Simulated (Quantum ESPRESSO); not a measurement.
# MnPd (P4/mmm) in Quantum ESPRESSO: single point with PBE

Aim: the single point of MnPd with PBE.

Program: Quantum ESPRESSO 7.5. These are calculated values, not measurements. Logs are shortened: lines on timing, memory, paths and dates and some standing lists are left out, and cuts for length are marked.

**1. The crystal as given**

It takes space group P4/mmm (No. 123, tetragonal). Conventional cell: a = 2.877 Å, b = 2.877 Å, c = 3.585 Å, α = 90.00°, β = 90.00°, γ = 90.00°. Pd (site symmetry 4/mmm) has 8 Mn at 2.71 Å and 4 Pd at 2.88 Å as nearest neighbours. Mn (site symmetry 4/mmm) has 8 Pd at 2.71 Å and 4 Mn at 2.88 Å as nearest neighbours.

**2. Single point, PBE, collinear spin, ferromagnetic start**

The input, pw.in:

```
&CONTROL
  calculation = 'scf'
  prefix = 'pwscf'
  outdir = './tmp'
  pseudo_dir = './pseudo'
  tprnfor = .true.
  tstress = .true.
  disk_io = 'nowf'
/
&SYSTEM
  ibrav = 0
  nat = 2
  ntyp = 2
  ecutwfc = 65
  ecutrho = 780
  nbnd = 27
  occupations = 'smearing'
  smearing = 'fd'
  degauss = 0.00367493
  nspin = 2
  starting_magnetization(1) = 0
  starting_magnetization(2) = 0.3667
/
&ELECTRONS
  conv_thr = 4d-10
  electron_maxstep = 120
  mixing_beta = 0.3
/
ATOMIC_SPECIES
Pd   106.4200 Pd_ONCV_PBE-1.0.oncvpsp.upf
Mn    54.9380 mn_pbe_v1.5.uspp.F.UPF
CELL_PARAMETERS angstrom
   2.8770000000    0.0000000000    0.0000000000
   0.0000000000    2.8770000000    0.0000000000
   0.0000000000    0.0000000000    3.5850000000
ATOMIC_POSITIONS crystal
Pd     0.5000000000    0.5000000000    0.5000000000
Mn     0.0000000000    0.0000000000    0.0000000000
K_POINTS automatic
9 9 8 0 0 0
```

Potentials or basis: SSSP 1.3 efficiency PBE.

Launch:

```bash
$ OMP_NUM_THREADS=1 pw.x -in pw.in > pw.out
```

pw.out:

```text
This program is part of the open-source Quantum ESPRESSO suite
     for quantum simulation of materials; please cite
[... 9 lines left out ...]
     --------------------
     sticks:   dense  smooth     PW     G-vecs:    dense   smooth      PW
     Sum        1829     609    185                73593    14195    2403

     Using Slab Decomposition

     bravais-lattice index     =            0
     lattice parameter (alat)  =       5.4367  a.u.
     unit-cell volume          =     200.2468 (a.u.)^3
     number of atoms/cell      =            2
     number of atomic types    =            2
     number of electrons       =        33.00
     number of Kohn-Sham states=           27
     kinetic-energy cutoff     =      65.0000  Ry
     charge density cutoff     =     780.0000  Ry
     scf convergence threshold =      4.0E-10
     mixing beta               =       0.3000
     number of iterations used =            8  plain     mixing
     Exchange-correlation=  SLA  PW   PBX  PBC
                           (   1   4   3   4   0   0   0)

     celldm(1)=   5.436742  celldm(2)=   0.000000  celldm(3)=   0.000000
     celldm(4)=   0.000000  celldm(5)=   0.000000  celldm(6)=   0.000000

     crystal axes: (cart. coord. in units of alat)
               a(1) = (   1.000000   0.000000   0.000000 )
               a(2) = (   0.000000   1.000000   0.000000 )
               a(3) = (   0.000000   0.000000   1.246090 )

     reciprocal axes: (cart. coord. in units 2 pi/alat)
               b(1) = (  1.000000  0.000000  0.000000 )
               b(2) = (  0.000000  1.000000  0.000000 )
               b(3) = (  0.000000  0.000000  0.802510 )

     PseudoPot. # 1 for Pd read from file:
     Pd_ONCV_PBE-1.0.oncvpsp.upf
     Pseudo is Norm-conserving, Zval = 18.0
     Generated using ONCVPSP code by D. R. Hamann
     Using radial grid of 1410 points,  6 beta functions with:
                l(1) =   0
                l(2) =   0
                l(3) =   1
                l(4) =   1
                l(5) =   2
                l(6) =   2

     PseudoPot. # 2 for Mn read from file:
     mn_pbe_v1.5.uspp.F.UPF
     Pseudo is Ultrasoft + core correction, Zval = 15.0
     Generated by new atomic code, or converted to UPF format
     Using radial grid of  859 points,  6 beta functions with:
                l(1) =   0
                l(2) =   0
                l(3) =   1
                l(4) =   1
                l(5) =   2
                l(6) =   2
     Q(r) pseudized with  8 coefficients,  rinner =    0.950   0.950   0.950
                                                       0.950   0.950

     atomic species   valence    mass     pseudopotential
     Pd               18.00   106.42000     Pd( 1.00)
     Mn               15.00    54.93800     Mn( 1.00)

     Starting magnetic structure
     atomic species   magnetization
     Pd              0.000
     Mn              0.367

     16 Sym. Ops., with inversion, found

   Cartesian axes

     site n.     atom                  positions (alat units)
         1        Pd     tau(   1) = (   0.5000000   0.5000000   0.6230448  )
         2        Mn     tau(   2) = (   0.0000000   0.0000000   0.0000000  )

     number of k points=    75  Fermi-Dirac smearing, width (Ry)=  0.0037
                       cart. coord. in units 2pi/alat
        k(    1) = (   0.0000000   0.0000000   0.0000000), wk =   0.0015432
        k(    2) = (   0.0000000   0.0000000   0.1003138), wk =   0.0030864
        k(    3) = (   0.0000000   0.0000000   0.2006276), wk =   0.0030864
        k(    4) = (   0.0000000   0.0000000   0.3009414), wk =   0.0030864
        k(    5) = (   0.0000000   0.0000000  -0.4012552), wk =   0.0015432
        k(    6) = (   0.0000000   0.1111111   0.0000000), wk =   0.0061728
[... 67 lines left out ...]
        k(   74) = (   0.4444444   0.4444444   0.3009414), wk =   0.0123457
        k(   75) = (   0.4444444   0.4444444  -0.4012552), wk =   0.0061728

     Dense  grid:    73593 G-vectors     FFT dimensions: (  50,  50,  64)

     Smooth grid:    14195 G-vectors     FFT dimensions: (  27,  27,  36)

     Check: negative core charge=   -0.000013
     Generating pointlists ...
     new r_m :   0.3888 (alat units)  2.1136 (a.u.) for type    1
     new r_m :   0.3888 (alat units)  2.1136 (a.u.) for type    2

     Initial potential from superposition of free atoms

     starting charge      32.4996, renormalised to      33.0000
     Starting wfcs are   23 randomized atomic wfcs +    4 random wfcs

     Self-consistent Calculation

     iteration #  1     ecut=    65.00 Ry     beta= 0.30
     Davidson diagonalization with overlap
     ethr =  1.00E-02,  avg # of iterations =  4.7

     total energy              =    -464.31868200 Ry
     estimated scf accuracy    <       0.48950827 Ry

     total magnetization       =     4.45 Bohr mag/cell
     absolute magnetization    =     4.46 Bohr mag/cell

     iteration #  2     ecut=    65.00 Ry     beta= 0.30
     Davidson diagonalization with overlap
     ethr =  1.48E-03,  avg # of iterations =  1.7

     total energy              =    -464.37764595 Ry
     estimated scf accuracy    <       0.29836598 Ry

     total magnetization       =     4.37 Bohr mag/cell
     absolute magnetization    =     4.41 Bohr mag/cell

     iteration #  3     ecut=    65.00 Ry     beta= 0.30
     Davidson diagonalization with overlap
     ethr =  9.04E-04,  avg # of iterations =  1.2

     total energy              =    -464.43117830 Ry
     estimated scf accuracy    <       0.04296973 Ry

     total magnetization       =     4.49 Bohr mag/cell
     absolute magnetization    =     4.52 Bohr mag/cell
[... 94 lines left out ...]
     total magnetization       =     4.39 Bohr mag/cell
     absolute magnetization    =     4.49 Bohr mag/cell

     iteration # 12     ecut=    65.00 Ry     beta= 0.30
     Davidson diagonalization with overlap
     ethr =  3.31E-10,  avg # of iterations =  1.4

     negative rho (up, down):  0.000E+00 8.654E-05

     total energy              =    -464.44212028 Ry
     estimated scf accuracy    <          4.1E-09 Ry

     total magnetization       =     4.39 Bohr mag/cell
     absolute magnetization    =     4.49 Bohr mag/cell

     iteration # 13     ecut=    65.00 Ry     beta= 0.30
     Davidson diagonalization with overlap
     ethr =  1.25E-11,  avg # of iterations =  1.6

     negative rho (up, down):  0.000E+00 8.653E-05

     Magnetic moment per site  (integrated on atomic sphere of radius R)
     atom   1 (R=0.389)  charge= 16.3955  magn=  0.3622
     atom   2 (R=0.389)  charge= 13.5408  magn=  3.9215

     End of self-consistent calculation

     Number of k-points >= 100: set verbosity='high' to print the bands.

     the Fermi energy is    17.4822 ev

!    total energy              =    -464.44212028 Ry
     estimated scf accuracy    <          1.1E-10 Ry
     smearing contrib. (-TS)   =      -0.00046049 Ry
     internal energy E=F+TS    =    -464.44165979 Ry

     The total energy is F=E-TS. E is the sum of the following terms:
     one-electron contribution =    -180.45940887 Ry
     hartree contribution      =     107.69653920 Ry
     xc contribution           =     -51.53527210 Ry
     ewald contribution        =    -340.14351803 Ry

     total magnetization       =     4.39 Bohr mag/cell
     absolute magnetization    =     4.49 Bohr mag/cell

     convergence has been achieved in  13 iterations

     negative rho (up, down):  0.000E+00 8.653E-05

     Forces acting on atoms (cartesian axes, Ry/au):

     atom    1 type  1   force =     0.00000000    0.00000000    0.00000000
     atom    2 type  2   force =     0.00000000    0.00000000    0.00000000

     Total force =     0.000000     Total SCF correction =     0.000000

     Computing stress (Cartesian axis) and pressure

     negative rho (up, down):  0.000E+00 8.653E-05
          total   stress  (Ry/bohr**3)                   (kbar)     P=       30.91
   0.00032756   0.00000000   0.00000000           48.19        0.00        0.00
   0.00000000   0.00032756   0.00000000            0.00       48.19        0.00
   0.00000000   0.00000000  -0.00002481            0.00        0.00       -3.65

=------------------------------------------------------------------------------=
   JOB DONE.
=------------------------------------------------------------------------------=
```

It took 2.2 min on 1 thread of Arm Neoverse V1, shared host; peak memory 0.4 GiB.

What came out:

| Item | Value |
| --- | --- |
| Free energy | -6319.0570 eV |
| Pressure | 3.1 GPa |
| Band gap on the k mesh | none (metal or under the smearing width) |
| Net moment | 4.39 μB per cell |
| Absolute moment | 4.49 μB per cell |
| Site moments | Pd +0.36; Mn +3.92 μB |
| Valence electrons inside the program's atomic spheres | Pd 16.40; Mn 13.54 |
